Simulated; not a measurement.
# Cu: the effect of functional

The system is Cu.

```
Cu
1.0
     2.51709    0.00000    0.00000
    -1.25854    2.17986    0.00000
     0.00000    0.00000    4.08497
Cu
2
Direct
  0.66667 0.33333 0.75000
  0.33333 0.66667 0.25000
```

This isn't the form of Cu at room conditions, which is fcc.

The cell isn't the ideal one: volume scaled by 0.98.

Alike in all runs:

| Property | Result |
| --- | --- |
| Program | unnamed code |
| Task | single point |
| Potentials or basis | all-electron LAPW, scalar-relativistic |
| Basis error allowed | 0.001 eV/atom |
| k mesh | 12 × 12 × 7 |
| Occupations | fermi-dirac, width 0.05 eV |
| Spin | no spin polarisation |

| functional | cutoff | pressure (GPa) |
| --- | --- | --- |
| LDA | 309 eV (chosen from the basis error) | -4.8 |
| PBEsol | 308 eV (chosen from the basis error) | ? |
| r2SCAN | 308 eV (chosen from the basis error) | 3.7 |

Task: What does the run with functional PBEsol give?

Result: Pressure 1.9 GPa.

Wall times with 2 atoms in the input: PBEsol single point, 11 s; LDA single point, 11 s; r2SCAN single point, 13 s. They ran on one thread of AMD EPYC 7R43 (Zen 3). Each time covers all that its run computed. The hosts were shared, and the program was a development build.
